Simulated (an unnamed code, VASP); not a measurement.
## One calculation of TiSe2, two programs

```
Se Ti
1.0
     3.53600    0.00000    0.00000
    -1.76800    3.06227    0.00000
     0.00000    0.00000    6.00400
Se Ti
2 1
Direct
  0.66667 0.33333 0.74480
  0.33333 0.66667 0.25520
  0.00000 0.00000 0.00000
```

Alike in both runs: task single point; functional PBE; k mesh 9 × 9 × 5; occupations gaussian, width 0.029 eV; no spin polarisation.

```csv
,VASP,unnamed code
version,VASP 6.6.1,unnamed code
potentials or method,"VASP PAW PBE potentials, release 64 (Se, Ti_sv)",unnamed-code PAW
plane-wave cutoff (eV),520,420
valence electrons in the cell,24,44
```

The unnamed code gave:

| Item | Value |
| --- | --- |
| gap on the k mesh at the Fermi level (eV) | none |
| pressure (GPa) | 1.4 |
| largest component of the traceless stress (GPa) | 0.78 |
| rms of the force components (eV/Å) | 0.034 |

**Question.** What did VASP give for the same quantities?

**Answer.** gap on the k mesh at the Fermi level (eV): none; pressure (GPa): 1.5; largest component of the traceless stress (GPa): 0.79; rms of the force components (eV/Å): 0.043.

Atom by atom the forces differ by 0.009 eV/Å (rms over components). A gap of «none» marks a metal or a gap that the smearing closes. With one functional, cell and mesh, what is left measures potentials, basis and numerics. The two sets of potentials don't hold the same shells in valence.

Caveats: this functional lacks dispersion, which binds the layers, so the pressure and a relaxed spacing across them are unreliable.

Cost of the runs:

- unnamed code: 14 s of wall time on 2 threads of an Intel Xeon at 2.5 GHz (Skylake/Cascade Lake), started by `dft run input.yaml --threads 2 --pin off --max-ram 5632MiB --backend cpu --events-out ev --progress --plain --runs-dir out`.

Each time is that of a single run on a host shared with other jobs, which can slow it. A time includes anything else that the run computed. The unnamed code was a development build.
